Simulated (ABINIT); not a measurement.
Crystal: CSO.

```xyz
3
Lattice="2.6007 -3.6279 0.0000 2.6007 3.6279 0.0000 -0.9310 0.0000 4.1416" Properties=species:S:1:pos:R:3 pbc="T T T"
S     0.6916    0.0000    4.1354
O     3.6703    0.0000    1.8075
C     2.7876    0.0000    1.0286
```

The cell comes from a database or a generator and needn't be the stable form of this composition.

Base run:

| Quantity | Value |
| --- | --- |
| Program | ABINIT 10.8.3 (patched build) |
| Functional | LDA |
| Potentials or basis | PseudoDojo NC SR LDA v0.4.1 standard |
| Cutoff | 952 eV |
| k mesh | 5 × 5 × 5 |
| Occupations | fermi-dirac, width 0.05 eV |
| Spin | no spin polarisation |

Its results: band gap on the k mesh 4.82 eV, indirect (least direct gap 4.91 eV); largest force 1.392 eV/Å.

Question: The run is repeated on the same cell with these changes: functional from LDA to r2SCAN; potentials or basis from PseudoDojo NC SR LDA v0.4.1 standard to PseudoDojo NC SR PBE v0.5 stringent; cutoff from 952 eV to 1361 eV. What comes out?

Answer: Band gap on the k mesh 5.40 eV, indirect (least direct gap 5.47 eV); largest force 1.374 eV/Å.

Caveats: an odd mesh through Γ misses points on the zone boundary, where band edges often lie; forces of over 1 eV/Å show positions far from the minimum, so gaps and moduli don't describe the material at rest (some runs); a meta-GGA on potentials with a model core is unreliable (some runs); the potentials were made for another functional, which shifts forces and pressure (some runs).

Wall time of the runs with 3 atoms in the input: LDA single point, 30 s; r2SCAN single point, 8.5 min. They ran on 4 MPI ranks of Arm Neoverse V1. Launch command: `mpirun --bind-to none -np 4 abinit run.abi > log 2>&1`. Each time covers all that its run computed. The hosts were shared with other jobs.
